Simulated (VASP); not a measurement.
**CaS (Oldhamite) under changes of volume**

One of the cells (23.439 Å³/atom); the others are scaled copies at fixed shape and fractional positions:

```
Ca S
1.0
     0.00000    2.86183    2.86183
     2.86183    0.00000    2.86183
     2.86183    2.86183    0.00000
Ca S
1 1
Direct
  0.00000 0.00000 0.00000
  0.50000 0.50000 0.50000
```

| Item | Value |
| --- | --- |
| Program | VASP 6.6.1 |
| Functional | PBE |
| Potentials or basis | VASP PAW PBE potentials, release 64 (Ca_sv, S) |
| Cutoff | 520 eV |
| k mesh | 8 × 8 × 8 |
| Occupations | fermi-dirac, width 0.05 eV |
| Spin | no spin polarisation |

```csv
volume (Å³/atom),energy over the lowest point (meV/atom),pressure (GPa),gap on the mesh (eV)
21.600,27.35,5.2,2.19
22.060,14.50,3.7,2.25
22.519,5.92,2.2,2.30
23.439,0.00,-0.2,2.39
23.898,?,?,?
24.358,6.78,-2.2,2.47
```

Q: What does the run at 23.898 Å³/atom give?

A: Energy over the lowest point 1.96 meV/atom; pressure -1.3 GPa; gap on the mesh 2.43 eV.

Worked out: A Birch-Murnaghan fit of order 3 (a polynomial in V^(-2/3)) to the other rows has its minimum at 23.38 Å³/atom with B0 = V·E''(V) = 57 GPa and B' = 4.0. It gives 1.95 meV/atom at 23.898 Å³/atom, against the run's 1.96, and -dE/dV = -1.2 GPa, against -1.3. A straight line through the other rows of the gap, of slope 2.31 eV per unit of ln V, gives 2.43 eV, against the run's 2.43.

Energies are extrapolated to zero smearing.

A mesh can miss the band edges.

Run times: 6 timed runs behind this (PBE equation of state; inputs of 2 atoms) took 18 to 22 s of wall time each (median 20 s), on one MPI rank of Intel Xeon Platinum 8488C (Sapphire Rapids). Launch command: `mpirun -np 1 vasp_std > vasp.out`. The hosts were shared, so the times are rough.
